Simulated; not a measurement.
## Density of states of ZrGa3

```
CELL_PARAMETERS angstrom
-1.98550 1.98550 4.36450
1.98550 -1.98550 4.36450
1.98550 1.98550 -4.36450
ATOMIC_POSITIONS crystal
Zr 0.00000 0.00000 0.00000
Ga 0.50000 0.50000 0.00000
Ga 0.75000 0.25000 0.50000
Ga 0.25000 0.75000 0.50000
```

The cell comes from COD entry 1523054, which wasn't checked; take it as a given geometry. It is an old determination, and later ones may differ.

Spin polarisation is left out, and whether a magnetic state lies lower isn't shown here.

These are results of DFT, PBE, all-electron LAPW, scalar-relativistic, not measurements.

Settings: a Γ-centred 12×12×12 k mesh, Fermi–Dirac smearing of 0.03 eV, basis error target 1 meV/atom, no spin polarisation.

States per eV and cell, averaged over 0.4 eV, from -10.6 to 4.8 eV, with energies (bin centres) from the Fermi level; empty bins are left out. The partial columns, the largest 4 alone, are projections on Löwdin-orthogonalised atomic shells (those that the program's projection atoms carry: the occupied ones and, for some elements, an empty d or f shell; other empty shells have no column), summed over atoms of an element. Weights on diffuse s and p shells depend on that basis and aren't pure angular character.

```
E (eV)  total  Ga 4p  Zr 4d  Ga 4s  Zr 5s
 -10.5   0.14   0.02   0.00   0.07   0.04
 -10.1   0.31   0.08   0.00   0.15   0.07
  -9.7   0.42   0.13   0.00   0.20   0.07
  -9.3   0.53   0.19   0.01   0.25   0.06
  -8.9   0.67   0.26   0.02   0.31   0.05
  -8.5   0.72   0.29   0.03   0.34   0.04
  -8.1   0.87   0.35   0.05   0.41   0.03
  -7.7   0.81   0.32   0.06   0.37   0.02
  -7.3   1.03   0.41   0.11   0.45   0.03
  -6.9   1.15   0.45   0.15   0.49   0.02
  -6.5   0.89   0.35   0.13   0.38   0.01
  -6.1   0.82   0.30   0.14   0.36   0.01
  -5.7   0.98   0.33   0.16   0.44   0.02
  -5.3   1.42   0.48   0.21   0.65   0.04
  -4.9   1.24   0.41   0.22   0.55   0.03
  -4.5   1.06   0.34   0.20   0.47   0.02
  -4.1   0.94   0.29   0.19   0.42   0.01
  -3.7   0.79   0.29   0.16   0.31   0.01
  -3.3   1.07   0.64   0.20   0.17   0.04
  -2.9   1.68   1.01   0.39   0.19   0.05
  -2.5   1.51   0.90   0.36   0.18   0.03
  -2.1   1.65   0.97   0.45   0.17   0.02
  -1.7   2.90   1.69   0.93   0.20   0.03
  -1.3   2.78   1.46   1.10   0.15   0.01
  -0.9   2.30   1.09   0.99   0.15   0.02
  -0.5   2.49   1.07   1.24   0.11   0.02
  -0.1   1.70   0.58   0.99   0.08   0.01
   0.3   1.17   0.34   0.73   0.07   0.01
   0.7   0.73   0.18   0.49   0.04   0.00
   1.1   1.21   0.34   0.65   0.17   0.01
   1.5   2.03   0.67   0.83   0.42   0.05
   1.9   2.42   0.82   1.08   0.39   0.05
   2.3   3.41   1.05   1.72   0.48   0.04
   2.7   3.65   0.88   2.09   0.50   0.08
   3.1   2.57   0.70   1.17   0.47   0.10
   3.5   1.87   0.68   0.65   0.37   0.06
   3.9   2.66   0.95   0.93   0.52   0.11
   4.3   1.69   0.51   0.64   0.37   0.06
   4.7   1.86   0.65   0.59   0.36   0.09
```

(1) Which of the resolved shells contributes most within 0.3 eV of the Fermi level?

(2) Where is the centre of the filled Zr 4d states between -14 eV and the top of the filled states?

## Answers

(1) Zr 4d, with 59 % of all states there; Ga 4p follows with 33 %.

(2) -2.29 eV from the Fermi level.

Cost: the run behind this (4 atoms in its input) needed 3.4 min (wall time) on one thread (processor not recorded). The program was a development build.
